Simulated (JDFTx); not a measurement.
**InTe under changes of volume**

One of the cells (29.218 Å³/atom); the others are scaled copies at fixed shape and fractional positions:

```
Te In
1.0
     0.00000    3.08000    3.08000
     3.08000    0.00000    3.08000
     3.08000    3.08000    0.00000
Te In
1 1
Direct
  0.50000 0.50000 0.50000
  0.00000 0.00000 0.00000
```

```yaml
Program: JDFTx 1.7.0 (patched build)
Functional: LDA
Potentials_or_basis: PseudoDojo-SR-LDA-0.4.1-standard
Cutoff: 1088 eV
Density_cutoff: 8708 eV
k_mesh: 8 × 8 × 8
Occupations: fermi-dirac, width 0.05 eV
Spin: no spin polarisation
```

```tsv
volume (Å³/atom)	energy over the lowest point (meV/atom)	pressure (GPa)
27.465	5.48	2.0
28.049	?	?
28.634	0.00	-0.4
29.218	3.14	-1.3
29.802	9.58	-2.2
30.387	18.97	-3.0
30.971	30.98	-3.6
```

Task: What does the run at 28.049 Å³/atom give?

Result: Energy over the lowest point 0.60 meV/atom; pressure 0.7 GPa.

Worked out: A Birch-Murnaghan fit of order 3 (a polynomial in V^(-2/3)) to the other rows has its minimum at 28.43 Å³/atom with B0 = V·E''(V) = 52 GPa and B' = 4.9. It gives 0.63 meV/atom at 28.049 Å³/atom, against the run's 0.60, and -dE/dV = 0.7 GPa, against 0.7.

Energies are extrapolated to zero smearing.

Run times: 7 timed runs behind this (LDA equation of state; inputs of 2 atoms) took 48 to 50 s of wall time each (median 49 s), on one thread of AMD EPYC 9R45 (Zen 5). Launch command: `jdftx -c 1 -i InTe.in -o InTe.out`. The hosts were shared with other jobs.
